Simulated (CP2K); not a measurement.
Runs of CP2K 2026.2 on InRh. The structure is cubic, space group Pm-3m (No. 221). The conventional cell has a = 3.196 Å, b = 3.196 Å, c = 3.196 Å, α = 90.00°, β = 90.00°, γ = 90.00°. In (site symmetry m-3m) has 8 Rh at 2.77 Å as nearest neighbours. Around Rh (site symmetry m-3m) lie 8 In at 2.77 Å. 

```csv
task,level,potentials or basis,smearing,EPS_DEFAULT,NGRIDS,CUTOFF of the grids,points a segment of the path (NPOINTS),bands added on the path,gap on the mesh (eV),pressure (GPa),V0 of scaled cells (Å³/atom),B0 (GPa)
equation of state,LDA,"GTH_POTENTIALS In GTH-PADE-q13, Rh GTH-PADE-q17; TZVP-MOLOPT-PBE-GTH basis",fermi-dirac 0.05 eV,1.0E-9,4,450 Ry,-,-,-,-,15.66,187
equation of state,r2SCAN,"POTENTIAL_UZH In GTH-SCAN-q13, Rh GTH-SCAN-q17; TZVP-MOLOPT-SCAN-GTH basis",fermi-dirac 0.0259 eV,1.0E-10,5,675 Ry,-,-,-,-,16.95,(b)
band structure,LDA,"GTH_POTENTIALS In GTH-PADE-q13, Rh GTH-PADE-q17; TZVP-MOLOPT-PBE-GTH basis",fermi-dirac 0.01 eV,1.0E-9,4,450 Ry,6,2,none,(a),-,-
band structure,r2SCAN,"POTENTIAL_UZH In GTH-SCAN-q13, Rh GTH-SCAN-q17; TZVP-MOLOPT-SCAN-GTH basis",fermi-dirac 0.05 eV,1.0E-10,4,675 Ry,10,2,none,6.8,-,-
```

Alike in all rows: no spin polarisation; cell as given; k mesh 8 × 8 × 8.

Q: Fill in the values left out.

A: (a) -7.1; (b) 165.

Caveats: the basis of atomic orbitals isn't converged, which shifts pressures, moduli and gaps.

A k mesh can miss the band edges, and the runs leave out spin-orbit coupling on In, Rh.

A gap of «none» marks a metal or a gap under the smearing width.

Not every run made on this cell is shown here.

Wall times with 2 atoms in the input: LDA band structure, 1.7 min; r2SCAN band structure, 5.4 min; LDA equation of state, 9.9 min; r2SCAN equation of state, 24 min. They ran on one thread of Arm Neoverse V1 or Intel Xeon 6975P-C (Granite Rapids). Each time covers all that its run computed. The hosts were shared with other jobs.
